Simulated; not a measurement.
# Fixed-spin-moment curve of TiS

System: TiS, an experimental structure (space group P6_3/mmc); the cell holds 4 atoms. Source: COD entry 9008918; the sample's temperature and pressure aren't taken into account, and it need not be the stable phase.

```
CELL_PARAMETERS angstrom
3.30000 0.00000 0.00000
-1.65000 2.85788 0.00000
0.00000 0.00000 6.44000
ATOMIC_POSITIONS crystal
Ti 0.00000 0.00000 0.00000
Ti 0.00000 0.00000 0.50000
S 0.33333 0.66667 0.25000
S 0.66667 0.33333 0.75000
```

Site labels below count the atoms in this order, from 1.

These are results of DFT, PBE, PAW, plane waves, scalar-relativistic (development build ahead of 0.2.0), not measurements.

```json
{"Plane-wave cutoff": "420 eV", "k-point mesh": "7×7×3 (Γ-centred)", "Occupations": "Fermi–Dirac smearing, 0.02 eV", "Valence electrons": "36"}
```

Site moments are integrals over atomic spheres and don't add up to the total.

For a metal this mesh leaves errors of several meV/atom.

Each run fixes N↑ − N↓ and starts with that moment spread in parallel over the Ti atoms; no search for lower states follows. Energies are free energies per cell above the lowest run, the runs with a free moment included. A row is the solution that its start led to, not a proven minimum at that M. The run at M = 0 starts without moments and gives the spin-unpolarised solution; a state with cancelling moments wasn't tried, and may lie lower. The program warns that the SCF threshold is loose for stress, so pressures can be off by 0.1 GPa or more.

The run at M = 0.60 μB took 1.6 s on 2 threads of Arm Neoverse V1, on a shared host, peak memory 0.33 GiB.

| fixed M (μB/cell) | F − F(lowest) (meV/cell) | moments of Ti1 Ti2 (μB) | pressure (GPa) |
| --- | --- | --- | --- |
| 0.00 | 0 | 0.00 0.00 | -2.6 |
| 0.15 | 1 | 0.05 0.05 | -2.6 |
| 0.30 | 9 | 0.11 0.11 | -2.5 |
| 0.45 | 24 | 0.17 0.17 | -2.4 |
| 0.60 | 41 | 0.22 0.22 | -2.2 |
| 0.75 | 68 | 0.27 0.27 | -2.0 |
| 0.90 | 99 | 0.33 0.33 | -1.7 |
| 1.05 | 131 | 0.38 0.38 | -1.4 |
| 1.20 | 164 | 0.43 0.43 | -1.0 |

The lowest fixed-moment run is the one at M = 0.00 μB (0 meV). With the constraint released: “parallel moments, free total moment [Ti1 1.00, Ti2 1.00 μB]” ends at 0.00 μB, 0 meV; “parallel moments scaled by 0.1, free total moment [Ti1 0.10, Ti2 0.10 μB]” ends at 0.00 μB, 0 meV.
